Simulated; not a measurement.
The system is VSe2.

```
Se V
1.0
     3.35500    0.00000    0.00000
    -1.67750    2.90552    0.00000
     0.00000    0.00000    6.13400
Se V
2 1
Cartesian
  1.6775 0.9685 4.6005
  0.0000 1.9370 1.5335
  0.0000 0.0000 0.0000
```

* Program: an electronic-structure code
* Task: relaxation of cell and atoms
* Functional: BLYP
* Potentials or basis: built-in PAW
* Cutoff: 420 eV (not typed: the program's choice for these potentials)
* k mesh: 9 × 9 × 5
* Occupations: fermi-dirac, width 0.05 eV
* Spin: collinear spin, ferromagnetic start
* Starting moments: [0.0, 0.0, 2.0] μB

At the start: volume 19.93 Å³/atom.

How do energy, volume and symmetry change on relaxing?

It ends after 30 steps and the volume is 33.78 Å³/atom (+69.5 %); space group P-3m1 (No. 164, to 0.05 Å); moment 1.03 μB per cell.

Step by step:
```tsv
step	energy change (eV)	largest force (eV/Å)	volume (Å³)
1	0.0000	0.5371	59.79
2	-0.1753	0.1710	67.97
3	-0.1932	0.0018	70.53
4	-0.2001	0.0058	72.83
5	-0.2014	0.0065	73.58
6	-0.2014	0.0026	73.53
7	-0.2146	0.0044	73.53
8	-0.2219	0.0070	76.10
9	-0.2265	0.0303	79.25
10	-0.2268	0.0459	81.23
11	-0.2271	0.0032	81.23
12	-0.2270	0.0002	81.37
13	-0.2317	0.0010	81.37
14	-0.2336	0.0046	83.26
15	-0.2356	0.0335	86.42
16	-0.2351	0.0419	89.62
17	-0.2358	0.0095	88.42
18	-0.2358	0.0012	88.70
19	-0.2388	0.0017	88.70
20	-0.2399	0.0033	90.73
21	-0.2404	0.0409	94.13
22	-0.2406	0.0024	94.78
23	-0.2402	0.0103	96.05
24	-0.2404	0.0009	95.44
25	-0.2425	0.0014	95.44
26	-0.2429	0.0029	97.19
27	-0.2430	0.0264	100.40
28	-0.2429	0.0102	101.50
29	-0.2429	0.0062	101.33
30	-0.2442	0.0065	101.33
```

Final structure:
```cif
data_structure
_symmetry_space_group_name_H-M 'P 1'
_symmetry_Int_Tables_number 1
_cell_length_a 3.5079
_cell_length_b 3.5079
_cell_length_c 9.5080
_cell_angle_alpha 90.000
_cell_angle_beta 90.000
_cell_angle_gamma 120.000
_cell_volume 101.33
loop_
_atom_site_label
_atom_site_type_symbol
_atom_site_fract_x
_atom_site_fract_y
_atom_site_fract_z
_atom_site_occupancy
Se1 Se 0.66667 0.33333 0.83806 1
Se2 Se 0.33333 0.66667 0.16194 1
V1 V 0.00000 0.00000 0.00000 1
```

Caveat: the volume moved by over 15 %; the plane-wave basis is chosen anew once the cell has moved, so the energies of steps on either side of that aren't comparable; this functional lacks dispersion, which binds the layers, so the pressure and a relaxed spacing across them are unreliable, and here the layers came unbound; the volume moved by +69 % from the deposited cell, more than functionals usually miss; the PAW data sets come from PBE, with cores solved anew for the run's functional, which leaves a small shift of forces and pressure.

Run time: the BLYP cell relaxation behind this (3 atoms in its input) took 4.1 min of wall time on 2 threads of Arm Neoverse V1, with a peak memory of 0.54 GiB. Launch command: `dft run input.yaml --threads 2 --pin off --max-ram 5632MiB --backend cpu --events-out ev --progress --plain --runs-dir out`. The host was shared, so the time is rough. The program was a development build.
